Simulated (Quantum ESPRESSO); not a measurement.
# TiSeS under changes of volume

One of the cells (21.715 Å³/atom); the others are scaled copies at fixed shape and fractional positions:

```
CELL_PARAMETERS angstrom
3.48827 0.00000 0.00000
-1.74413 3.02093 0.00000
0.00000 0.00000 6.18189
ATOMIC_POSITIONS crystal
Se 0.66667 0.33333 0.24321
Ti 0.33333 0.66667 0.98598
S 0.00000 0.00000 0.77081
```

The cell comes from a database or a generator and needn't be the stable form of this composition.

| Quantity | Value |
| --- | --- |
| Program | Quantum ESPRESSO 7.5 |
| Functional | r2SCAN |
| Potentials or basis | SG15 PBE 1.2 |
| Cutoff | 952 eV |
| Density cutoff | 3810 eV |
| k mesh | 6 × 6 × 4 |
| Occupations | fermi-dirac, width 0.05 eV |
| Spin | no spin polarisation |

| volume (Å³/atom) | energy over the lowest point (meV/atom) | pressure (GPa) | largest force (eV/Å) |
| --- | --- | --- | --- |
| 20.412 | ? | ? | ? |
| 20.846 | 11.52 | 4.1 | 0.586 |
| 21.280 | 3.13 | 2.1 | 0.321 |
| 21.715 | 0.00 | 0.2 | 0.074 |
| 22.149 | 1.65 | -1.5 | 0.191 |
| 22.583 | 7.62 | -3.0 | 0.398 |

Task: What does the run at 20.412 Å³/atom give?

Result: Energy over the lowest point 25.73 meV/atom; pressure 6.4 GPa; largest force 0.870 eV/Å.

Worked out: A Birch-Murnaghan fit of order 3 (a polynomial in V^(-2/3)) to the other rows has its minimum at 21.77 Å³/atom with B0 = V·E''(V) = 87 GPa and B' = 3.9 at fixed shape and positions, which overstates the stiffness. It gives 25.72 meV/atom at 20.412 Å³/atom, against the run's 25.73, and -dE/dV = 6.4 GPa, against 6.4.

Energies are extrapolated to zero smearing.

Caveats: the potentials were made for another functional, which shifts forces and pressure.

Cost: 6 timed runs behind this (r2SCAN single point; inputs of 3 atoms) took 3.8 to 5.1 min of wall time each (median 4.2 min), on 2 MPI ranks of Intel Xeon Platinum 8259CL (Skylake/Cascade Lake). Launch command: `OMP_NUM_THREADS=1 mpirun -n 2 pw.x -nk 2 -in pw.in > pw.out`. The hosts were shared with other jobs, which can slow a run.
